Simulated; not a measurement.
A run of the program:

File input.yaml:

```yaml
crystal:
  lattice:
    - [3.771, 0.0, 0.0]
    - [-1.8855, 3.2657817977, 0.0]
    - [0.0, 0.0, 4.098]
  atoms:
    - { symbol: Yb, position: [0.0, 0.0, 0.0], spin: 1.0 }
    - { symbol: Si, position: [0.6666666667, 0.3333333333, 0.5] }
    - { symbol: Si, position: [0.3333333333, 0.6666666667, 0.5] }
kpoints:
  mp_grid: { grid: [8, 8, 7] }
scf:
  occupations: { method: fermi_dirac, width: 0.05 }
hamiltonian:
  xc: pbesol
  pseudopotentials: { kind: all_electron, lapw: { basis_error: 0.001 } }
magnetization:
  spin_polarized: true
output:
  forces: true
  stress: true
  eigenvalues: true
  populations: true
```

Potentials or basis: all-electron LAPW, scalar-relativistic.

The run is started by

```sh
$ dft run input.yaml --threads 4 --pin off --max-ram 12288MiB --backend cpu --events-out ev --progress --plain --runs-dir out
```

Hardware: 4 threads of Arm Neoverse V1, with other jobs on the host.

Estimate the wall time of this run.

Wall time 28 s on 4 threads of Arm Neoverse V1, on a shared host, peak memory 0.62 GiB. Counts: scf iterations 27, plane waves 527, k points 40, bands 36.
